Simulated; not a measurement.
# Si2W: a trial structure relaxed, part 2 of 2

Where does Si2W go from the start given, cubic Laves (C15) type (Fd-3m, No. 227)?

DFT r2SCAN, scalar-relativistic, plane waves, PAW. The steps go on from the part before.

## (5) A run with other settings

The input, input.yaml:

```yaml
crystal:
  lattice:
    - [0.0, 3.3793051623, 3.3793051623]
    - [3.3793051623, 0.0, 3.3793051623]
    - [3.3793051623, 3.3793051623, 0.0]
  atoms:
    - { symbol: Si, position: [0.125, 0.125, 0.125] }
    - { symbol: Si, position: [0.625, 0.125, 0.125] }
    - { symbol: Si, position: [0.125, 0.125, 0.625] }
    - { symbol: Si, position: [0.125, 0.625, 0.125] }
    - { symbol: W, position: [0.5, 0.5, 0.5] }
    - { symbol: W, position: [0.75, 0.75, 0.75] }
basis:
  ecutwfc: 500
kpoints:
  mp_grid: { grid: [10, 10, 10] }
hamiltonian:
  xc: r2scan
  hubbard: { sites: [{ species: W, l: f, u_eff: 4.0 }] }
scf:
  occupations: { method: gaussian, width: 0.1 }
  max_iter: 75
output:
  forces: true
  eigenvalues: true
  stress: true
```

Started as:

```bash
dft run input.yaml --threads 1 --pin off --max-ram 3072MiB --backend cpu --events-out ev --progress --plain --runs-dir out
```

Log:

```text
Error: inconsistent input (hamiltonian.hubbard.sites[].l, hamiltonian.hubbard.sites[].shell): hamiltonian.hubbard: the W pseudopotential carries no l=3 pseudo-atomic shell — pick an l its table provides
```

It took 0.21 s on 1 thread of Arm Neoverse V2, shared host; peak memory 0.084 GiB.

## (6) Reading the log

The run ended at the input check. The line that matters: «inconsistent input (hamiltonian.hubbard.sites[].l, hamiltonian.hubbard.sites[].shell): hamiltonian.hubbard: the W pseudopotential carries no l=3 pseudo-atomic shell — pick an l its table provides»

The suspect setting: hamiltonian.hubbard.sites is [{species: W, l: f, u_eff: 4.0}]. There is no such shell to put a U on.

The cure: delete hamiltonian.hubbard.sites.

## (7) Ranking

This closing draws on all 2 parts.

Formation energies count from the elements, computed with the same settings in runs not shown here.

Rows marked E are candidates relaxed earlier by the same steps.

| candidate | start | space group at the end | atoms | volume (Å³/atom) | energy above the lowest (meV/atom) | gap on the mesh (eV) | formation energy (eV/atom) |
| --- | --- | --- | --- | --- | --- | --- | --- |
| E1 | structure reported for this formula (I4/mmm, No. 139) | I4/mmm | 3 | 13.42 | 0.0 | 0.00 | -0.312 |
| E2 | structure listed in a database for this formula (P6_222, No. 180) | P6_222 | 9 | 13.34 | 72.3 | 0.13 | -0.240 |
| A | cubic Laves (C15) type (Fd-3m, No. 227) | Fd-3m | 6 | 12.86 | 869.7 | 0.00 | +0.558 |

In words: E1 (I4/mmm) is lowest, 72 meV/atom under E2. The ranking holds among these candidates alone. With -0.31 eV/atom the lowest lies under the elements, which doesn't yet make it stable against other compounds of them. Spin-orbit coupling is left out for W.
